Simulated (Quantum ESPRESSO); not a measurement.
# InP under changes of volume

One of the cells (25.728 Å³/atom); the others are scaled copies at fixed shape and fractional positions:

```xyz
4
Lattice="4.1681 0.0000 0.0000 -2.0841 3.6097 0.0000 0.0000 0.0000 6.8400" Properties=species:S:1:pos:R:3 pbc="T T T"
In    0.0000    2.4065    0.0013
In    2.0841    1.2032    3.4213
P     0.0000    2.4065    2.5637
P     2.0841    1.2032    5.9837
```

Measurements of this composition are mostly on another form, of space group No. 216.

- Program: Quantum ESPRESSO 7.5
- Functional: r2SCAN
- Potentials or basis: SG15 PBE 1.2
- Cutoff: 952 eV
- Density cutoff: 3810 eV
- k mesh: 6 × 6 × 3
- Occupations: fermi-dirac, width 0.05 eV
- Spin: no spin polarisation

```csv
volume (Å³/atom),energy over the lowest point (meV/atom),pressure (GPa),gap on the mesh (eV)
24.184,11.11,3.3,1.07
24.699,2.99,1.6,0.94
25.213,0.00,0.1,0.82
25.728,1.62,-1.3,0.69
26.242,?,?,?
26.757,16.76,-3.5,0.45
27.272,29.44,-4.5,0.34
```

Problem. What does the run at 26.242 Å³/atom give?

Solution. Energy over the lowest point 7.35 meV/atom; pressure -2.5 GPa; gap on the mesh 0.57 eV.

Worked out: A Birch-Murnaghan fit of order 3 (a polynomial in V^(-2/3)) to the other rows has its minimum at 25.28 Å³/atom with B0 = V·E''(V) = 69 GPa and B' = 4.5 at fixed shape and positions, which overstates the stiffness. It gives 7.35 meV/atom at 26.242 Å³/atom, against the run's 7.35, and -dE/dV = -2.4 GPa, against -2.5. A straight line through the other rows of the gap, of slope -6.1 eV per unit of ln V (its deformation potential), gives 0.57 eV, against the run's 0.57.

Energies are extrapolated to zero smearing.

Caveats: the potentials were made for another functional, which shifts forces and pressure; spin-orbit coupling is left out, which moves the levels of the heavy elements.

Run times: 7 timed runs behind this (r2SCAN single point; inputs of 4 atoms) took 5.6 to 5.7 min of wall time each (median 5.6 min), on 2 MPI ranks of Arm Neoverse V1. Launch command: `OMP_NUM_THREADS=1 mpirun -n 2 pw.x -nk 2 -in pw.in > pw.out`. The hosts were shared with other jobs, which can slow a run.
